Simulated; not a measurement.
# Epitaxial strain in Ti3AlC2: moduli and critical thickness

Method: DFT PBEsol, scalar-relativistic, plane waves, PAW. Settings: 420 eV cutoff, 12×12×2 k-mesh, Gaussian smearing of 0.10 eV, no spin polarisation.

The relaxed crystal:

```
CELL_PARAMETERS angstrom
3.05048 0.00000 0.00000
-1.52524 2.64179 0.00000
0.00000 0.00000 18.50277
ATOMIC_POSITIONS crystal
Ti 0.00000 0.00000 0.00000
Ti 0.00000 0.00000 0.50000
Ti 0.33333 0.66667 0.12687
Ti 0.66667 0.33333 0.62687
Ti 0.33333 0.66667 0.37313
Ti 0.66667 0.33333 0.87313
Al 0.00000 0.00000 0.25000
Al 0.00000 0.00000 0.75000
C 0.33333 0.66667 0.56917
C 0.66667 0.33333 0.06917
C 0.33333 0.66667 0.93083
C 0.66667 0.33333 0.43083
```

The a-b plane is strained alike in both directions, as on a substrate, while c and the atoms relax within the symmetry that the strain leaves. Stress is positive in compression; energies are free energies at the smearing used, per atom. In a metal the modulus and the response of c depend on the k mesh and the smearing, and in simple metals such as Al they can be off by tens of per cent.

```
strain (%) c (Å)  σ in plane (GPa)  ΔE (meV/atom)
      -2.0  18.6824              9.02          13.56
      -1.0  18.5923              4.35           3.32
      +0.0  18.5028              0.00           0.00
      +1.0  18.4150             -4.03           3.17
      +2.0  18.3279             -7.77          12.44
```

**Question.** Get the biaxial modulus twice, from the stresses and from the energies of the innermost pair.

**Answer.** From stress: M = −Δσ/Δε = (4.35 − (-4.03)) / 0.020 = 419 GPa. Two in-plane directions each store σε/2, so the energy density is Mε²: M = (mean ΔE)/(V ε²) = 3.25 meV / (12.426 Å³ × 0.010²) × 0.16022 GPa Å³/meV = 419 GPa. The two agree.

**Question.** How well does Mε², with M from the stresses, predict the outermost points?

**Answer.** 13.0 meV predicted against 13.6 computed at -2.0 %; 13.0 meV predicted against 12.4 computed at +2.0 %. The departures hold terms beyond second order and the noise of the energies.

**Question.** How does c respond, and up to what thickness can a film with 1 % or 2 % misfit stay coherent on a thick substrate?

**Answer.** c answers with ε_c = −0.48 ε. In an isotropic solid that ratio is 2ν/(1 − ν), so ν = r/(2 + r) = 0.19. A film of thickness h stores Mε²h per area, 41.9 mJ/m² per nm at 1 %. The Matthews–Blakeslee balance for pure edge misfit dislocations, h = b/(8πf(1 + ν)) × (ln(h/b) + 1), with b taken as the in-plane vector a = 3.05 Å, solved by iteration, gives 3.5 nm at f = 1 % and 1.2 nm at 2 %. This is an isotropic estimate in which the moduli cancel; the real Burgers vector, glide system, anisotropy and slow kinetics can shift it by a factor of a few, mostly upward.

Wall time of the runs with 12 atoms in the input, where recorded: PBEsol single point, 7.3 s on 2 threads of Arm Neoverse V2; PBEsol cell relaxation (4 runs), 41 to 73 s each on 2 threads of Intel Xeon Platinum 8375C (Ice Lake). Launch command: `dft run input.yaml --threads 2 --pin off --max-ram 5120MiB --backend cpu --events-out ev --progress --plain --runs-dir out`. The times give a sense of scale, and aren't a controlled comparison. The hosts were shared, and the program was a development build.
